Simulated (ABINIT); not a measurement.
A run of ABINIT 10.8.3 (patched build) is set up as follows.

File run.abi:

```
# Pseudopotentials
pp_dirpath "./"
pseudos "Ru.GGA_PBE-JTH.xml, Nb.GGA_PBE-JTH.xml"

# Structure
acell 2.8467715676 2.8467715676 4.2371117851 Angstrom
rprim
     0.8180962879    -0.5750812670     0.0000000000
     0.8180962879     0.5750812670     0.0000000000
    -0.0034189726     0.0000000000     0.9999941553
ntypat 2
znucl 44 41
natom 2
typat 1 2
xred
     0.5000000000     0.5000000000     0.5000000000
     0.0000000000     0.0000000000     0.0000000000
chkprim 0
chksymtnons 0
tolsym 1.0e-6

# Plane-wave basis
ecut 19.0
pawecutdg 38.0
pawxcdev 0

# k points
kptopt 1
ngkpt 10 10 6
nshiftk 1
shiftk 0.0 0.0 0.0

# Exchange and correlation
ixc 15

# Bands and occupations
nband 19
occopt 3
tsmear 0.05 eV

# SCF cycle
nstep 100
tolvrs 1.0e-9

# Output
iomode 3
prtwf 0
prtden 0
prteig 0
prtebands 0
```

Potentials or basis: JTH PAW PBE v2.0.

Run with:

```sh
$ abinit run.abi > log 2>&1
```

(1) What does it give for the band gap on the k mesh?

(2) Estimate the pressure.

Answers

(1) none (metal or under the smearing width).

(2) 0.5 GPa.

Caveat: the PAW data sets were made with another functional, which shifts forces and pressure a little.

The RPBE single point behind this (2 atoms in its input) took 80 s on one thread of Arm Neoverse V2. The host was shared with other jobs.
